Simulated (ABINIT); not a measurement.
# Cr (P6_3/mmc) in ABINIT: reference runs

Aim: a first look at Cr with PBE, on the cell as given.

All numbers are computed with ABINIT 10.8.3 (patched build); they aren't measurements. Logs are shortened: lines on timing, memory, paths and dates and some standing lists are left out, and cuts for length are marked. The log counts tension as positive stress, the text compression.

## 1. The structure

Symmetry: P6_3/mmc, No. 194, hexagonal system. Conventional cell: a = 2.714 Å, b = 2.714 Å, c = 4.410 Å, α = 90.00°, β = 90.00°, γ = 120.00°. Around Cr (site symmetry -6m2) lie 12 Cr at 2.71 Å.

This isn't the form of Cr at room conditions, which is bcc.

## 2. Single point, PBE, collinear spin, ferromagnetic start

The input, run.abi:

```
# Pseudopotentials
pp_dirpath "./"
pseudos "Cr.GGA_PBE-JTH.xml"

# Structure
acell 3*1.0
rprim
     5.1287167022     0.0000000000     0.0000000000
    -2.5643583511     4.4415989530     0.0000000000
     0.0000000000     0.0000000000     8.3336922096
ntypat 1
znucl 24
natom 2
typat 1 1
xred
     0.6666666667     0.3333333333     0.7500000000
     0.3333333333     0.6666666667     0.2500000000

# Plane-wave basis
ecut 23.0
pawecutdg 45.0

# k points
kptopt 1
ngkpt 11 11 6
nshiftk 1
shiftk 0.0 0.0 0.0

# Exchange and correlation
ixc 11

# Bands and occupations
nband 20
occopt 3
tsmear 0.05 eV

# Spin
nsppol 2
spinat
     0.0000000000     0.0000000000     3.0000000000
     0.0000000000     0.0000000000     3.0000000000

# SCF cycle
nstep 100
tolvrs 1.0e-9

# Output
iomode 3
prtwf 0
prtden 0
prteig 0
prtebands 0
enunit 1
```

Potentials or basis: JTH PAW PBE v2.0.

Command:

```
abinit run.abi > log 2>&1
```

run.abo:

```text
.Version 10.8.3 of ABINIT
 Symmetries : space group P6_3/m m c (#194); Bravais hP (primitive hexag.)
================================================================================
 Values of the parameters that define the memory need of the present run
     intxc =       0    ionmov =       0      iscf =      17    lmnmax =      18
     lnmax =       6     mgfft =      36  mpssoang =       3    mqgrid =    3001
     natom =       2  nloc_mem =       2    nspden =       2   nspinor =       1
    nsppol =       2      nsym =      24    n1xccc =       1    ntypat =       1
    occopt =       3   xclevel =       2
       mpw =        1021          nfft =       20736          nkpt =          64
 PAW method is used; the additional fine FFT grid is defined by:
   mgfftf=        54    nfftf =     55296
================================================================================
================================================================================

--------------------------------------------------------------------------------
------------- Echo of variables that govern the present computation ------------
--------------------------------------------------------------------------------
 -outvars: echo values of preprocessed input variables --------
            acell      1.0000000000E+00  1.0000000000E+00  1.0000000000E+00 Bohr
              amu      5.19961000E+01
             ecut      2.30000000E+01 Hartree
           enunit           1
                       outvar_i_n : Printing only first  50 k-points.
              ixc          11
                       outvar_i_n : Printing only first  50 k-points.
         kptrlatt       11    0    0      0   11    0      0    0    6
          kptrlen      5.00021533E+01
            natom           2
            nband          20
            ngfft          24      24      36
          ngfftdg          32      32      54
             nkpt          64
           nspden           2
           nsppol           2
            nstep         100
             nsym          24
           ntypat           1
                       prtocc : prtvol=0, do not print more k-points.
                       1.000000  1.000000  1.000000  1.000000  1.000000  1.000000
                       1.000000  1.000000  1.000000  1.000000  1.000000  1.000000
                       1.000000  1.000000  0.000000  0.000000  0.000000  0.000000
                       0.000000  0.000000
                       1.000000  1.000000  1.000000  1.000000  1.000000  1.000000
                       1.000000  1.000000  1.000000  1.000000  1.000000  1.000000
                       1.000000  1.000000  0.000000  0.000000  0.000000  0.000000
                       0.000000  0.000000
                       1.000000  1.000000  1.000000  1.000000  1.000000  1.000000
                       1.000000  1.000000  1.000000  1.000000  1.000000  1.000000
                       1.000000  1.000000  0.000000  0.000000  0.000000  0.000000
                       0.000000  0.000000
                       1.000000  1.000000  1.000000  1.000000  1.000000  1.000000
                       1.000000  1.000000  1.000000  1.000000  1.000000  1.000000
                       1.000000  1.000000  0.000000  0.000000  0.000000  0.000000
                       0.000000  0.000000
                       1.000000  1.000000  1.000000  1.000000  1.000000  1.000000
[... 168 lines left out ...]
                       1.000000  1.000000  1.000000  1.000000  1.000000  1.000000
                       1.000000  1.000000  0.000000  0.000000  0.000000  0.000000
                       0.000000  0.000000
                       1.000000  1.000000  1.000000  1.000000  1.000000  1.000000
                       1.000000  1.000000  1.000000  1.000000  1.000000  1.000000
                       1.000000  1.000000  0.000000  0.000000  0.000000  0.000000
                       0.000000  0.000000
                       1.000000  1.000000  1.000000  1.000000  1.000000  1.000000
                       1.000000  1.000000  1.000000  1.000000  1.000000  1.000000
                       1.000000  1.000000  0.000000  0.000000  0.000000  0.000000
                       0.000000  0.000000
                       1.000000  1.000000  1.000000  1.000000  1.000000  1.000000
                       1.000000  1.000000  1.000000  1.000000  1.000000  1.000000
                       1.000000  1.000000  0.000000  0.000000  0.000000  0.000000
                       0.000000  0.000000
                       prtocc : prtvol=0, do not print more k-points.
           occopt           3
        pawecutdg      4.50000000E+01 Hartree
         pawxcdev           0
           prtden           0
        prtebands           0
           prteig           0
            prtwf           0
            rprim      5.1287167022E+00  0.0000000000E+00  0.0000000000E+00
                      -2.5643583511E+00  4.4415989530E+00  0.0000000000E+00
                       0.0000000000E+00  0.0000000000E+00  8.3336922096E+00
          spgroup         194
           spinat      0.0000000000E+00  0.0000000000E+00  3.0000000000E+00
                       0.0000000000E+00  0.0000000000E+00  3.0000000000E+00
           tolvrs      1.00000000E-09
           tsmear      1.83746611E-03 Hartree
            typat      1  1
           useylm           1
                       outvars : Printing only first  50 k-points.
           xangst      1.3569999991E+00  7.8346431477E-01  3.3074999978E+00
                      -3.8197764388E-17  1.5669286295E+00  1.1024999993E+00
            xcart      2.5643583511E+00  1.4805329843E+00  6.2502691572E+00
                      -7.2183313315E-17  2.9610659687E+00  2.0834230524E+00
             xred      6.6666666667E-01  3.3333333333E-01  7.5000000000E-01
                       3.3333333333E-01  6.6666666667E-01  2.5000000000E-01
            znucl       24.00000

================================================================================

 chkinp: Checking input parameters for consistency.

================================================================================
== DATASET  1 ==================================================================

--- !DatasetInfo
iteration_state: {dtset: 1, }
dimensions: {natom: 2, nkpt: 64, mband: 20, nsppol: 2, nspinor: 1, nspden: 2, mpw: 1021, }
[... 70 lines left out ...]

 Cartesian components of stress tensor (hartree/bohr^3)
  sigma(1 1)=  9.13678237E-04  sigma(3 2)=  0.00000000E+00
  sigma(2 2)=  9.13678236E-04  sigma(3 1)=  0.00000000E+00
  sigma(3 3)=  7.61921163E-04  sigma(2 1)=  0.00000000E+00

--- !ResultsGS
iteration_state: {dtset: 1, }
comment   : Summary of ground state results
lattice_vectors:
- [  5.1287167,   0.0000000,   0.0000000, ]
- [ -2.5643584,   4.4415990,   0.0000000, ]
- [  0.0000000,   0.0000000,   8.3336922, ]
lattice_lengths: [   5.12872,    5.12872,    8.33369, ]
lattice_angles: [ 90.000,  90.000, 120.000, ] # degrees, (23, 13, 12)
lattice_volume:   1.8983903E+02
convergence: {deltae:  2.558E-12, res2:  4.365E-10, residm:  2.033E-04, diffor: null, }
etotal    :  -1.74789220E+02
entropy   :   0.00000000E+00
fermie    :   2.98473759E-01
cartesian_stress_tensor: # hartree/bohr^3
- [  9.13678237E-04,   0.00000000E+00,   0.00000000E+00, ]
- [  0.00000000E+00,   9.13678236E-04,   0.00000000E+00, ]
- [  0.00000000E+00,   0.00000000E+00,   7.61921163E-04, ]
pressure_GPa:  -2.5393E+01
xred      :
- [  6.6667E-01,   3.3333E-01,   7.5000E-01, Cr]
- [  3.3333E-01,   6.6667E-01,   2.5000E-01, Cr]
cartesian_forces: # hartree/bohr
- [ -7.87520167E-29,   1.51558327E-29,  -0.00000000E+00, ]
- [  7.87520167E-29,  -1.51558327E-29,  -0.00000000E+00, ]
force_length_stats: {min:   8.01971284E-29, max:   8.01971284E-29, mean:   8.01971284E-29, }
...

 Integrated electronic and magnetization densities in atomic spheres:
 ------------------------------------------------------------------------------------------------------------
 Radius=ratsph(iatom), smearing ratsm=  0.0000. Diff(up-dn)=approximate z local magnetic moment.
    Atom    Radius    up_density   dn_density  Total(up+dn)  Diff(up-dn)
    1 Cr   2.10818     6.379576     5.629610     12.009186     0.749965
    2 Cr   2.10818     6.379576     5.629610     12.009186     0.749965
 ------------------------------------------------------------------------------------------------------------
  Sum:                12.759152    11.259221     24.018373     1.499931
 Total magnetization (from the atomic spheres):                1.499931
 Total magnetization (exact up - dn):                          1.711912

================================================================================

 ----iterations are completed or convergence reached----

 Mean square residual over all n,k,spin=   11.957E-08; max=  20.329E-05
 reduced coordinates (array xred) for    2 atoms
       0.666666666667      0.333333333333      0.750000000000
       0.333333333333      0.666666666667      0.250000000000
 rms dE/dt=  2.9084E-28; max dE/dt=  2.6926E-28; dE/dt below (all hartree)
    1       0.000000000000     -0.000000000000      0.000000000000
    2      -0.000000000000      0.000000000000      0.000000000000

 cartesian coordinates (angstrom) at end:
    1      1.35699999907031     0.78346431476790     3.30749999775629
    2     -0.00000000000000     1.56692862953579     1.10249999925210

 cartesian forces (hartree/bohr) at end:
    1     -0.00000000000000     0.00000000000000    -0.00000000000000
    2      0.00000000000000    -0.00000000000000    -0.00000000000000
 frms,max,avg= 4.6301834E-29 7.8752017E-29   0.000E+00  0.000E+00  0.000E+00 h/b

 cartesian forces (eV/Angstrom) at end:
    1     -0.00000000000000     0.00000000000000    -0.00000000000000
    2      0.00000000000000    -0.00000000000000    -0.00000000000000
 frms,max,avg= 2.3809360E-27 4.0495915E-27   0.000E+00  0.000E+00  0.000E+00 e/A
 length scales=  1.000000000000  1.000000000000  1.000000000000 bohr
              =  0.529177210544  0.529177210544  0.529177210544 angstroms
 Fermi (or HOMO) energy (eV) =   8.12188   Average Vxc (eV)= -12.16039
 Eigenvalues (   eV  ) for nkpt=  64  k points, SPIN UP:
 kpt#   1, nband= 20, wtk=  0.00138, kpt=  0.0000  0.0000  0.0000 (reduced coord)
 -63.85806  -63.77153  -35.30467  -34.95933  -34.95933  -34.89307  -34.89307  -34.81838
   0.82565    4.51637    7.45734    7.45734    7.50678    7.82646    7.82646    8.27098
   8.27098    8.58813    9.51500    9.51500
 prteigrs : prtvol=0 or 1, do not print more k-points.

 Eigenvalues (   eV  ) for nkpt=  64  k points, SPIN DOWN:
 kpt#   1, nband= 20, wtk=  0.00138, kpt=  0.0000  0.0000  0.0000 (reduced coord)
 -63.05013  -62.96151  -34.55721  -34.13672  -34.13672  -34.06946  -34.06946  -34.06066
   1.12038    4.95807    8.09183    8.17786    8.17786    8.56475    8.56475    8.84787
   9.07628    9.07628   10.34829   10.34829
 prteigrs : prtvol=0 or 1, do not print more k-points.

--- !EnergyTerms
iteration_state     : {dtset: 1, }
comment             : Components of total free energy in Hartree
kinetic             :  3.02574717832980E+01
hartree             :  3.65348758409858E+01
xc                  : -9.35292322027595E+00
Ewald energy        : -1.24095918312483E+02
psp_core            :  7.96857482994789E+00
local_psp           : -1.05174809285586E+02
PAW spherical_terms : -1.09252459403862E+01
internal            : -1.74787974304499E+02
'-kT*entropy'       : -1.26604911727445E-03
total_energy        : -1.74789240353616E+02
total_energy_eV     : -4.75625753090386E+03
...

--- !EnergyTermsDC
iteration_state     : {dtset: 1, }
comment             : '"Double-counting" decomposition of free energy'
band_energy         : -2.18055774072756E+01
Ewald energy        : -1.24095918312483E+02
psp_core            :  7.96857482994789E+00
xc_dc               : -3.37151516968707E+01
PAW spherical_terms : -3.13988086538287E+00
internal            : -1.74787953452064E+02
'-kT*entropy'       : -1.26604911727445E-03
total_energy_dc     : -1.74789219501181E+02
total_energy_dc_eV  : -4.75625696348019E+03
...

--- !EnergyTermsWithPAWCore
iteration_state     : {dtset: 1, }
comment             : 'Components of total free energy, including PAW core contributions'
Total energy        : -2.10170335821466E+03
Total energy DC     : -2.10170333736223E+03
Total energy (eV)   : -5.71902618548545E+04
Total energy DC (eV): -5.71902612874308E+04
...

 Cartesian components of stress tensor (hartree/bohr^3)
  sigma(1 1)=  9.13678237E-04  sigma(3 2)=  0.00000000E+00
  sigma(2 2)=  9.13678236E-04  sigma(3 1)=  0.00000000E+00
  sigma(3 3)=  7.61921163E-04  sigma(2 1)=  0.00000000E+00

-Cartesian components of stress tensor (GPa)         [Pressure= -2.5393E+01 GPa]
- sigma(1 1)=  2.68813418E+01  sigma(3 2)=  0.00000000E+00
- sigma(2 2)=  2.68813418E+01  sigma(3 1)=  0.00000000E+00
- sigma(3 3)=  2.24164945E+01  sigma(2 1)=  0.00000000E+00

== END DATASET(S) ==============================================================
================================================================================

 -outvars: echo values of variables after computation  --------
            acell      1.0000000000E+00  1.0000000000E+00  1.0000000000E+00 Bohr
           etotal     -1.7478921950E+02
            fcart     -7.8752016718E-29  1.5155832683E-29 -0.0000000000E+00
                       7.8752016718E-29 -1.5155832683E-29 -0.0000000000E+00
            rprim      5.1287167022E+00  0.0000000000E+00  0.0000000000E+00
                      -2.5643583511E+00  4.4415989530E+00  0.0000000000E+00
                       0.0000000000E+00  0.0000000000E+00  8.3336922096E+00
           strten      9.1367823731E-04  9.1367823574E-04  7.6192116304E-04
                       0.0000000000E+00  0.0000000000E+00  0.0000000000E+00
           xangst      1.3569999991E+00  7.8346431477E-01  3.3074999978E+00
                      -3.8197764388E-17  1.5669286295E+00  1.1024999993E+00
             xred      6.6666666667E-01  3.3333333333E-01  7.5000000000E-01
                       3.3333333333E-01  6.6666666667E-01  2.5000000000E-01
 Calculation completed.
```

Run time: 4.7 min. Hardware: 1 thread of Intel Xeon at 2.50GHz (Skylake/Cascade Lake), shared host; peak memory 0.18 GiB.

Results:

* Free energy: -4756.2570 eV
* Pressure: -25.4 GPa
* Band gap on the k mesh: none (metal or under the smearing width)
* Net moment: 1.71 μB per cell
* Site moments: Cr +0.75 μB
* Valence electrons inside the program's atomic spheres: Cr 12.01 (radii [1.1156] Å)

Caveat: so large a pressure means that the cell lies far from this level's equilibrium, or that cutoff or potentials fall short.

(Continued in part 2 of 2.)
